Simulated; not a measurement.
Here is a calculation.

File input.yaml:

```yaml
crystal:
  lattice:
    - [3.72695436, 0.0, 0.0]
    - [0.0, 3.72695436, 0.0]
    - [0.0, 0.0, 3.72695436]
  atoms:
    - { symbol: Zn, position: [0.0, 0.0, 0.0] }
    - { symbol: Co, position: [0.5, 0.0, 0.5], spin: 4.0 }
    - { symbol: Co, position: [0.5, 0.5, 0.0], spin: 4.0 }
    - { symbol: Co, position: [0.0, 0.5, 0.5], spin: 4.0 }
    - { symbol: C, position: [0.5, 0.5, 0.5] }
hamiltonian:
  xc: pbe
  pseudopotentials: { kind: paw }
magnetization:
  spin_polarized: true
  initial_magnetization: 12.0
  spin_locking: { lock_magnetization: hard }
kpoints:
  mp_grid: { grid: [6, 6, 6] }
scf:
  occupations: { method: fermi_dirac, width: 0.05 }
  lower_state_search: "off"
output:
  forces: true
  stress: true
  eigenvalues: true
```

Potentials or basis: built-in PAW.

Command:

```bash
$ dft run input.yaml --threads 2 --pin off --max-ram 5632MiB --backend cpu --events-out ev --progress --plain --runs-dir out
```

Q: Estimate the pressure.

A: 70.4 GPa.

Caveat: the pressure on the cell as given is tens of GPa; the pressure holds a Pulay correction of +0.3 GPa for the finite cutoff; the total moment is fixed, so each spin has its own Fermi level; the thresholds are loose for stress.

The PBE single point behind this (5 atoms in its input) took 3.6 s of wall time on 2 threads of Intel Xeon Platinum 8259CL (Skylake/Cascade Lake), with a peak memory of 0.45 GiB. The host was shared, and the program was a development build.
